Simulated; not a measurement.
## TaRu: the effect of functional

TaRu:

```
Ta Ru
1.0
     3.18700    0.00000    0.00000
     0.00000    3.18700    0.00000
     0.00000    0.00000    3.18700
Ta Ru
1 1
Cartesian
  1.5935 1.5935 1.5935
  0.0000 0.0000 0.0000
```

Alike in all runs:

```yaml
Program: an electronic-structure code
Task: band structure
Potentials_or_basis: all-electron LAPW, scalar-relativistic
Cutoff: 271 eV (chosen from the basis error)
Basis_error_allowed: 0.001 eV/atom
k_mesh: 8 × 8 × 8
Occupations: fermi-dirac, width 0.05 eV
Spin: no spin polarisation
```

One run gave: pressure -15.7 GPa. Which functional did it use?
A. r2SCAN
B. LDA
C. PBEsol

B.

```tsv
functional	pressure (GPa)
PBEsol	-10.6
LDA	-15.7
r2SCAN	-7.3
```

Run times: 3 timed runs behind this (inputs of 2 atoms) took 23 to 29 s of wall time each, on one thread of Arm Neoverse V1. The hosts were shared, so the times are rough. The program was a development build.
